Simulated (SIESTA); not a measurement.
ZnSO4 under changes of volume

One of the cells (19.362 Å³/atom); the others are scaled copies at fixed shape and fractional positions:

```xyz
6
Lattice="0.0000 3.8728 3.8728 3.8728 0.0000 3.8728 3.8728 3.8728 0.0000" Properties=species:S:1:pos:R:3 pbc="T T T"
Zn    5.8092    5.8092    5.8092
S     0.0000    0.0000    0.0000
O     6.9068    4.7116    4.7116
O     4.7116    6.9068    4.7116
O     6.9068    6.9068    6.9068
O     4.7116    4.7116    6.9068
```

The cell comes from a database or a generator and needn't be the stable form of this composition.

```yaml
Program: SIESTA 5.4.2
Functional: LDA
Potentials_or_basis: PseudoDojo 0.4 standard (LDA files)
Basis: DZP (energy shift 0.003 Ry; two zetas on semicore shells)
Grid_cutoff: 800 Ry
Energy_shift: 0.003 Ry
k_mesh: 4 × 4 × 4
Occupations: fermi-dirac, width 0.05 eV
Spin: no spin polarisation
```

```tsv
volume (Å³/atom)	energy over the lowest point (meV/atom)	pressure (GPa)	gap on the mesh (eV)	largest force (eV/Å)
18.200	?	?	?	?
18.588	26.18	7.6	5.55	2.796
18.975	11.21	4.8	5.29	2.250
19.362	2.69	2.3	5.03	1.752
19.749	0.00	0.0	4.78	1.286
20.137	2.52	-2.0	4.53	0.855
20.524	9.71	-3.9	4.28	0.449
```

Task: What does the run at 18.200 Å³/atom give?

Result: Energy over the lowest point 48.31 meV/atom; pressure 10.7 GPa; gap on the mesh 5.82 eV; largest force 3.376 eV/Å.

Worked out: A Birch-Murnaghan fit of order 3 (a polynomial in V^(-2/3)) to the other rows has its minimum at 19.75 Å³/atom with B0 = V·E''(V) = 110 GPa and B' = 4.5 at fixed shape and positions, which overstates the stiffness. It gives 48.45 meV/atom at 18.200 Å³/atom, against the run's 48.31, and -dE/dV = 10.8 GPa, against 10.7. A straight line through the other rows of the gap, of slope -12.8 eV per unit of ln V (its deformation potential), extrapolates to 5.82 eV, against the run's 5.82.

Energies are extrapolated to zero smearing.

Caveats: short orbitals over semicore shells can move pressures by several GPa; the valence orbitals were made in a potential fitted to the semicore shell under them, which widens gaps by tenths of an eV or more; the basis of atomic orbitals isn't converged, which shifts pressures, moduli and gaps; forces of over 1 eV/Å show positions far from the minimum, so gaps and moduli don't describe the material at rest (some runs).

Run times: 7 timed runs behind this (LDA single point; inputs of 6 atoms) took 25 to 28 s of wall time each (median 27 s), on one thread of Arm Neoverse V2. Launch command of the longest: `siesta ZnSO4.fdf > ZnSO4.out 2>&1`. The hosts were shared with other jobs, which can slow a run.
